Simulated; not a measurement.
# RbSn2P3O12: Sn-119 Mössbauer parameters

Cell: a Materials Project structure (computed, not necessarily an observed phase), taken as it stands.

```cif
data_RbSn2P3O12
_symmetry_space_group_name_H-M 'R-3:H'
_symmetry_Int_Tables_number 148
_cell_length_a 8.3352
_cell_length_b 8.3352
_cell_length_c 24.1110
_cell_angle_alpha 90.000
_cell_angle_beta 90.000
_cell_angle_gamma 120.000
loop_
_atom_site_label
_atom_site_type_symbol
_atom_site_symmetry_multiplicity
_atom_site_Wyckoff_symbol
_atom_site_fract_x
_atom_site_fract_y
_atom_site_fract_z
Rb1 Rb 3 b 0.0000 0.0000 0.5000
Rb2 Rb 3 a 0.0000 0.0000 0.0000
Sn3 Sn 6 c 0.0000 0.0000 0.6494
Sn5 Sn 6 c 0.0000 0.0000 0.1555
P P 18 f 0.6209 0.9558 0.4171
O13 O 18 f 0.5941 0.1150 0.4368
O19 O 18 f 0.1770 0.2171 0.6968
O25 O 18 f 0.8253 0.0279 0.4042
O31 O 18 f 0.5633 0.8080 0.4625
```

One atom of each set is listed; the run and its k-mesh use a cell of 36 atoms with edges of 9.37, 9.37, 9.37 Å.

All values are calculated (DFT, PBE, plane waves and PAW, scalar-relativistic, 420 eV cutoff, Γ-centred 3×3×3 k-points, Fermi–Dirac smearing 0.02 eV), not measured.

Isomer shifts (against SnO₂) follow from the electron density at the nucleus, δ = α(ρ − ρ₀), with α = 0.099 mm s⁻¹ a₀³ and ρ₀ = 183191.44 a₀⁻³ from a line fitted to 8 measured compounds at this level of theory (rms miss 0.12 mm/s). ΔE_Q = ½eQV_zz(1 + η²/3)^½ with Q = -0.132 b for the 23.9 keV state.

Task: Where do the absorption lines lie?

Result: Sn3 (2 atoms a cell): δ = -0.39, |ΔE_Q| = 0.25 mm/s, a doublet too narrow to resolve, seen as one line at -0.39 mm/s; Sn5 (2 atoms a cell): δ = -0.33, |ΔE_Q| = 0.17 mm/s, a doublet too narrow to resolve, seen as one line at -0.33 mm/s. Sites whose lines lie closer than the usual line width (about 0.8 mm/s) merge into common lines in a spectrum.

At this cell the PBE pressure is 7 GPa, so with PBE the cell would grow if it were relaxed. The entry's cell may itself be off. The largest force is 0.6 eV/Å, so the atoms aren't at the calculated equilibrium and relaxing them would move these values. Without spin–orbit coupling (the program notes it for Sn) the gradients can shift by some per cent, and by up to a factor of two, as the program warns.

Hardware: 1 thread of AMD EPYC 9R14 (Zen 4) (x86_64; 16 cores open to the job, memory cap 2.5 GiB, no GPU), a shared host with a load of 0.5 a core. Wall time 46 s, CPU time 46 s, peak memory 1.2 GiB.
